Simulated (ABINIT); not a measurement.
TaN: equation of state with LDA

TaN:

```
Ta N
1.0
     0.00000    2.21132    2.21132
     2.21132    0.00000    2.21132
     2.21132    2.21132    0.00000
Ta N
1 1
Direct
  0.50000 0.50000 0.50000
  0.00000 0.00000 0.00000
```

The cell comes from a database or a generator and needn't be the stable form of this composition.

- Program: ABINIT 10.8.3 (patched build)
- Task: equation of state
- Functional: LDA
- Potentials or basis: JTH PAW LDA v2.0
- Cutoff: 844 eV
- k mesh: 10 × 10 × 10
- Occupations: fermi-dirac, width 0.05 eV
- Spin: no spin polarisation
- Fine-grid cutoff: 1442.2 eV

```yaml
Equilibrium_volume: 10.25 Å³/atom
Bulk_modulus: 376 GPa
Pressure_derivative_of_the_bulk_modulus: 4.5
```

Energy against volume, from the lowest point:
```tsv
volume (Å³/atom)	energy (meV/atom)
10.164	0.00
10.381	0.92
10.597	11.85
10.813	31.74
11.030	59.57
11.246	94.50
11.462	135.78
```

Run time: 2 min on 1 thread of Arm Neoverse V2 (shared host), peak memory 0.15 GiB.

Caveat: pressures at fixed basis lie under the slope of the energies. The run has no spin-orbit coupling, so splittings on Ta are missing.
